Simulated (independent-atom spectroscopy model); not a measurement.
## KAu₅: photoelectron survey

Material: KAu₅, density 13.672 g/cm³ (from a cell in the Crystallography Open Database). Simulated survey. Each area is atoms × Dirac-Hartree-Slater cross section × dipole angular factor (unpolarised light) × TPP-2M mean free path, with flat transmission and tabulated elemental binding energies, so there are no chemical shifts. The TPP-2M gap parameter is set to 0, which shortens the paths if the solid is an insulator. Listed are full shells bound by more than 14 eV, with kinetic energy above 150 eV and area above 1 % of the strongest (a doublet is listed only if both partners pass the cuts on binding and kinetic energy, and then whole if its stronger partner passes 1 %); Auger lines and the 2s levels of N, O and F are left out, and shallow levels are bands in real solids.

Input settings:

```yaml
task: "xps"
elements: ["K", "Au"]
counts: [1, 5]
density: 13.672   # g/cm^3
photon_energy: 1486.7   # eV
source_analyser_angle: 60   # deg
valence_electrons: 56
tpp_gap_parameter: 0.0   # eV
```

Conditions: photon energy 1486.7 eV, 60° between source and analyser.

Peaks as binding energy (eV) (assignment, relative intensity): 57.2 (Au 5p3/2, 11.2), 74.2 (Au 5p1/2, 4.7), 83.9 (Au 4f7/2, 92.4), 87.6 (Au 4f5/2, 72.5), 107.2 (Au 5s, 4.8), 294.6 (K 2p3/2, 4.6), 297.3 (K 2p1/2, 2.3), 335.1 (Au 4d5/2, 100.0), 353.2 (Au 4d3/2, 67.3), 378.6 (K 2s, 4.0), 546.3 (Au 4p3/2, 44.2), 642.7 (Au 4p1/2, 14.8), 762.1 (Au 4s, 12.4).

Q: How do the shares of the listed intensity compare with the atomic fractions?

A: Au: 97.5 % of the intensity, 83.3 % of the atoms; K: 2.5 % of the intensity, 16.7 % of the atoms. Subshell cross sections and mean free paths differ from peak to peak.
